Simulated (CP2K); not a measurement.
## In2Pt (Damiaoite) under changes of volume

One of the cells (21.479 Å³/atom); the others are scaled copies at fixed shape and fractional positions:

```
CELL_PARAMETERS angstrom
4.50003 0.00000 0.00000
2.25001 3.89714 0.00000
2.25001 1.29905 3.67426
ATOMIC_POSITIONS crystal
Pt 0.00000 0.00000 0.00000
In 0.75000 0.75000 0.75000
In 0.25000 0.25000 0.25000
```

```yaml
Program: CP2K 2026.2
Functional: LDA
Potentials_or_basis: GTH_POTENTIALS Pt GTH-PADE-q18, In GTH-PADE-q13; TZVP-MOLOPT-PBE-GTH basis
Density_cutoff: 6123 eV
k_mesh: 7 × 7 × 7
Occupations: fermi-dirac, width 0.01 eV
Spin: no spin polarisation
```

```csv
volume (Å³/atom),energy over the lowest point (meV/atom),pressure (GPa)
20.190,8.03,4.6
20.620,?,?
21.049,0.00,-1.3
21.479,6.95,-3.8
21.908,20.11,-6.0
22.338,38.78,-7.9
22.767,62.33,-9.6
```

Q: What does the run at 20.620 Å³/atom give?

A: Energy over the lowest point 0.07 meV/atom; pressure 1.4 GPa.

Worked out: A Birch-Murnaghan fit of order 3 (a polynomial in V^(-2/3)) to the other rows has its minimum at 20.84 Å³/atom with B0 = V·E''(V) = 134 GPa and B' = 4.8. It gives 0.06 meV/atom at 20.620 Å³/atom, against the run's 0.07, and -dE/dV = 1.4 GPa, against 1.4.

Energies are extrapolated to zero smearing.

Caveats: the basis of atomic orbitals isn't converged, which shifts pressures, moduli and gaps.

Run times: 7 timed runs behind this (LDA single point; inputs of 3 atoms) took 2.5 to 3.2 min of wall time each (median 2.8 min), on one thread of Intel Xeon Platinum 8259CL (Skylake/Cascade Lake). Launch command: `OMP_NUM_THREADS=1 cp2k.psmp -i in2pt_eos.inp -o in2pt_eos.out`. The hosts were shared with other jobs, which can slow a run.
